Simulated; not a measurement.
Sn2Ir:

```
Ir Sn
1.0
     0.00000    3.16900    3.16900
     3.16900    0.00000    3.16900
     3.16900    3.16900    0.00000
Ir Sn
1 2
Direct
  0.00000 0.00000 0.00000
  0.75000 0.75000 0.75000
  0.25000 0.25000 0.25000
```

```yaml
Program: an electronic-structure code
Task: single point
Functional: PBE
Potentials_or_basis: built-in PAW
Cutoff: "420 eV (not typed: the program's choice for these potentials)"
k_mesh: 7 × 7 × 7
Occupations: fermi-dirac, width 0.05 eV
Spin: no spin polarisation
```

On this cell: pressure 5.3 GPa; largest force zero by symmetry; band gap on the k mesh none (metal or under the smearing width).

The same run follows on a disturbed copy (atoms moved at random, drawn with an rms of 0.05 Å):

```
Ir Sn
1.0
     0.00000    3.16900    3.16900
     3.16900    0.00000    3.16900
     3.16900    3.16900    0.00000
Ir Sn
1 2
Direct
  0.98567 0.01274 0.99549
  0.75928 0.74769 0.73620
  0.24717 0.25754 0.24594
```

Question: What does the disturbed cell give?

Answer: The energy (extrapolated to zero smearing) moves by +10.4 meV/atom; pressure 5.6 GPa; largest force 0.589 eV/Å; band gap on the k mesh none (metal or under the smearing width).

Forces on the atoms (eV/Å):
```
Ir  -0.412  0.350  0.164
Sn   0.549 -0.197 -0.085
Sn  -0.137 -0.153 -0.079
```

Stress tensor (GPa, compression positive):
```
 5.70 -0.08  0.03
-0.08  5.52 -1.06
 0.03 -1.06  5.56
```

Cost: of two timed runs behind this (PBE single point; inputs of 3 atoms), the shorter needed 1.1 s of wall time and the longer 14 s, on 2 threads of Arm Neoverse V1. Launch command: `dft run input.yaml --threads 2 --pin off --max-ram 5120MiB --backend cpu --events-out ev --progress --plain --runs-dir out`. The hosts were shared, and the program was a development build.
